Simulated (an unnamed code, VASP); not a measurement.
**AlAs in VASP and in the unnamed code**

INCAR

```
PREC = Accurate
ENCUT = 520
EDIFF = 1E-7
ISMEAR = -1
SIGMA = 0.05
LREAL = False
LASPH = True
NELM = 60
ALGO = Normal
ISIF = 2
LWAVE = False
LCHARG = False
GGA = PE
NBANDS = 16
```

Contents of KPOINTS:

```
Automatic mesh
0
Gamma
  8 8 5
```

File POSCAR:

```
AlAs
1.0
    3.8347084910      0.0000000000      0.0000000000
   -1.9173542456      3.3209549694      0.0000000000
    0.0000000000      0.0000000000      6.0743982188
As Al
2 2
Direct
    0.3333333333      0.6666666667      0.2500000000
    0.6666666667      0.3333333333      0.7500000000
    0.0000000000      0.0000000000      0.0000000000
    0.0000000000      0.0000000000      0.5000000000
```

Contents of input.yaml:

```yaml
crystal:
  lattice:
    - [3.834708491, 0.0, 0.0]
    - [-1.9173542456, 3.3209549694, 0.0]
    - [0.0, 0.0, 6.0743982188]
  atoms:
    - { symbol: As, position: [0.3333333333, 0.6666666667, 0.25] }
    - { symbol: As, position: [0.6666666667, 0.3333333333, 0.75] }
    - { symbol: Al, position: [0.0, 0.0, 0.0] }
    - { symbol: Al, position: [0.0, 0.0, 0.5] }
hamiltonian:
  xc: pbe
  pseudopotentials: { kind: paw }
kpoints:
  mp_grid: { grid: [8, 8, 5] }
scf:
  occupations: { method: fermi_dirac, width: 0.05 }
output:
  forces: true
  stress: true
  eigenvalues: true
  write_density: true
  write_potential: true
  elf: true
  volumetric_format: npy
```

Change from the starting cell: volume scaled by 1.04.

Alike in both runs: task single point; functional PBE; k mesh 8 × 8 × 5; occupations fermi-dirac, width 0.05 eV; no spin polarisation.

```csv
,VASP,unnamed code
version,VASP 6.6.1,unnamed code
potentials or method,"VASP PAW PBE potentials, release 64 (As, Al)",unnamed-code PAW
plane-wave cutoff (eV),520,420
valence electrons in the cell,16,36
```

The unnamed code gave:

```
gap on the k mesh at the Fermi level (eV)       : none
pressure (GPa)                                  : -3.1
largest component of the traceless stress (GPa) : 0.15
```

Question: What did VASP give for the same quantities?

Answer: gap on the k mesh at the Fermi level (eV): none; pressure (GPa): -3.0; largest component of the traceless stress (GPa): 0.15.

A gap of «none» marks a metal or a gap that the smearing closes. The two sets of potentials don't hold the same shells in valence.

Run times:

- unnamed code: 8.1 s of wall time on 2 threads of an Intel Xeon at 2.5 GHz (Skylake/Cascade Lake), started by `dft run input.yaml --threads 2 --pin off --max-ram 5120MiB --backend cpu --events-out ev --progress --plain --runs-dir out`.

Each run was timed once on a host shared with other jobs, which can slow it. A run may also have computed things that aren't shown. The unnamed code was a development build. These times show the scale of the cost.
